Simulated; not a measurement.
**How MgO converges under different mixers and occupations**

The cell (2 atoms) is MgO as a measured crystal structure (space group Fm-3m). Source: COD entry 9006795; the sample's temperature and pressure aren't taken into account, and it need not be the stable phase.

```yaml
crystal:
  lattice:
    - [0.00000, 2.10640, 2.10640]
    - [2.10640, 0.00000, 2.10640]
    - [2.10640, 2.10640, 0.00000]
  atoms:
    - { symbol: Mg, position: [0.00000, 0.00000, 0.00000] }
    - { symbol: O, position: [0.50000, 0.50000, 0.50000] }
```

Site labels below count the atoms in this order, from 1.

Computed with DFT, PBE, PAW, plane waves, scalar-relativistic.

```
Plane-wave cutoff : 420 eV
k-point mesh      : 9×9×9 (Γ-centred)
Occupations       : Fermi–Dirac smearing, 0.05 eV
Valence electrons : 16
Spin              : off
```

The starting density is a sum of atomic densities corrected by a trained network, so it is already close to self-consistency.

Gaps of semilocal functionals run low against measured ones.

Launched as:
```sh
dft run input.yaml --threads 2 --pin off --max-ram 5120MiB --backend cpu --events-out ev --progress --plain --runs-dir out
```

Machine: 2 threads of AMD EPYC 9R45 96-Core Processor (Zen 5) (shared host).

One run per row. The search for lower states is off throughout, and rows that name a mixer don't switch to direct minimisation unless they say so. “A, then B” is a new run with the settings A changed by B. Counts include iterations that the program adds to test a close or to solve more bands, and some failed runs stop two short of their limit.

```csv
settings,iteration limit,outcome,wall time (s),result against the default run
default SCF settings,default,converged in 6 iterations,0.25,reference
"Broyden, β 0.7, preconditioner Resta",100,converged in 4 iterations,0.21,the same free energy
"Methfessel–Paxton smearing, width 0.3 eV",100,converged in 5 iterations,0.22,"free energy unchanged, zero-width estimate unchanged"
"Anderson, β 0.8, backtracking line search",100,converged in 4 iterations,0.21,the same free energy
mesh with a zero,default,input refused,0.04,invalid value for `kpoints.mp_grid.grid`: each dimension must be in 1..=255
2 bands beyond the filled ones,100,converged in 6 iterations,0.22,the same free energy
"linear mixing, β 0.4, Kerker",100,converged in 8 iterations,0.22,the same free energy
"Fermi–Dirac smearing, width 0.3 eV",100,converged in 6 iterations,0.22,"free energy unchanged, zero-width estimate unchanged"
"Methfessel–Paxton smearing, width 0.05 eV",100,converged in 4 iterations,0.2,"free energy unchanged, zero-width estimate unchanged"
"cold smearing, width 0.3 eV",100,converged in 5 iterations,0.22,"free energy unchanged, zero-width estimate unchanged"
```

With the default settings (MSR1 mixing, preconditioner none) the run converges, with a gap of 4.74 eV on the k-mesh. At the default threshold and band count the same state takes 4 iterations at best (“Broyden, β 0.7, preconditioner Resta”) and 8 at worst (“linear mixing, β 0.4, Kerker”). 1 of 10 runs gave no result.
